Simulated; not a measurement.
Set up this calculation, as the native input.

```
Task                              : relaxation of the atoms
Functional                        : PBE
Potentials or basis               : built-in PAW earlier set
Cutoff                            : 580 eV (not typed: the program's choice for these potentials)
k mesh                            : 8 × 8 × 1
Occupations                       : fermi-dirac, width 0.05 eV
Spin                              : no spin polarisation
Boundary along the surface normal : dipole_correction
Atoms held (counted from 0)       : [0, 1, 2]
Miller                            : [0, 0, 1]
Bulk formula                      : ZrSeS
```

Slab: ZrSeS, a slab with vacuum.

```
CELL_PARAMETERS angstrom
3.75002 0.00000 0.00000
-1.87501 3.24762 0.00000
0.00000 0.00000 24.23211
ATOMIC_POSITIONS crystal
Se 0.33333 0.66667 0.30951
Zr 0.66667 0.33333 0.37618
S 0.00000 0.00000 0.43320
Se 0.33333 0.66667 0.56680
Zr 0.66667 0.33333 0.63348
S 0.00000 0.00000 0.69049
```

The cell isn't the ideal one: the (0 0 1) slab of ZrSeS, cut from the database cell, not relaxed.

These files were run (other wordings do the same):

input.yaml

```yaml
crystal:
  lattice:
    - [3.7500238339, 0.0, 0.0]
    - [-1.875011917, 3.2476159049, 0.0]
    - [0.0, 0.0, 24.232108788]
  atoms:
    - { symbol: Se, position: [0.33333333, 0.66666666, 0.309506699] }
    - { symbol: Zr, position: [0.66666667, 0.33333334, 0.3761800593] }
    - { symbol: S, position: [0.0, 0.0, 0.4331974566] }
    - { symbol: Se, position: [0.33333333, 0.66666666, 0.5668025434] }
    - { symbol: Zr, position: [0.66666667, 0.33333334, 0.6334759038] }
    - { symbol: S, position: [0.0, 0.0, 0.690493301] }
hamiltonian:
  xc: pbe
  pseudopotentials: { kind: paw, source: dft }
kpoints:
  mp_grid: { grid: [8, 8, 1] }
scf:
  occupations: { method: fermi_dirac, width: 0.05 }
output:
  forces: true
  eigenvalues: true
relax:
  f_tol: 0.02
  max_steps: 40
  constraints: [{ sites: [0, 1, 2] }]
efield:
  axis: 3
  dipole_correction: true
  ramp_width: 0.04
```

Potentials or basis: built-in PAW earlier set.

Command:

```bash
$ dft run input.yaml --threads 4 --pin off --max-ram 11264MiB --backend cpu --events-out ev --progress --plain --runs-dir out
```

Results of the run:

The energy gained by relaxing is 2.2 meV/atom and the ionic steps are 7. The largest force after relaxing is 0.175 eV/Å and the band gap on the k mesh is 0.74 eV, indirect (least direct gap 1.26 eV). The work function of the upper face is 5.49 eV, the work function of the lower face is 5.56 eV and the dipole across the slab is 0.005 e·Å.

Caveat: without dispersion, layers of such crystals drift apart on relaxing, which shifts levels and gaps.

It took 43 s on 4 threads of Arm Neoverse V1 (shared host), peak memory 0.91 GiB.
